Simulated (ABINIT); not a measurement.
VS2:

```
CELL_PARAMETERS angstrom
3.26967 0.00000 0.00000
-1.63483 2.83161 0.00000
0.00000 0.00000 5.93307
ATOMIC_POSITIONS crystal
V 0.00000 0.00000 0.00000
S 0.33333 0.66667 0.23938
S 0.66667 0.33333 0.76062
```

The cell is a database's computed one.

Program: ABINIT 10.8.3 (patched build). Alike in all runs: task single point; spin collinear, ferromagnetic start; cell as given; cutoff (eV) 544; smearing fermi-dirac 0.05 eV; the mesh is coarse, so values aren't converged. Hardware: 1 thread of Arm Neoverse V1, with other jobs on the host.

**Question.** Order these runs on this cell by their wall time, lowest first.
A. level LDA; potentials or basis JTH PAW LDA v2.0; k mesh 4 × 4 × 2
B. level PBEsol; potentials or basis JTH PAW PBE v2.0; k mesh 4 × 4 × 2
C. level LDA; potentials or basis JTH PAW LDA v2.0; k mesh 5 × 5 × 3

**Answer.** A (21 s), C (49 s), B (100 s).

Caveats: all runs use coarse meshes.
